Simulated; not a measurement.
# GaN: the effect of functional

GaN:

```
Ga N
1.0
     3.13702    0.00000    0.00000
    -1.56851    2.71674    0.00000
     0.00000    0.00000    5.09618
Ga N
2 2
Cartesian
  1.5685 0.9056 2.5481
  0.0000 1.8112 0.0000
  1.5685 0.9056 4.4592
  0.0000 1.8112 1.9111
```

The cell isn't the ideal one: volume scaled by 0.96.

Alike in all runs:

```yaml
Program: an electronic-structure code
Task: single point
Potentials_or_basis: all-electron LAPW, scalar-relativistic
Cutoff: 407 eV (chosen from the basis error)
Basis_error_allowed: 0.002 eV/atom
k_mesh: 10 × 10 × 5
Occupations: fermi-dirac, width 0.05 eV
Spin: no spin polarisation
```

```csv
functional,gap on the mesh (eV),pressure (GPa),largest force (eV/Å)
LDA,?,?,?
PBEsol,2.20,9.6,0.14
r2SCAN,2.69,10.2,0.15
```

What does the run with functional LDA give?

gap on the mesh 2.26 eV; pressure 3.9 GPa; largest force 0.14 eV/Å.

Runs at the PBE level aren't shown here.

Wall times with 4 atoms in the input: LDA single point, 21 s; PBEsol single point, 22 s; r2SCAN single point, 28 s. They ran on 2 threads of Arm Neoverse V2. The times give a sense of scale, and aren't a controlled comparison. The hosts were shared, so the times are rough. The program was a development build.
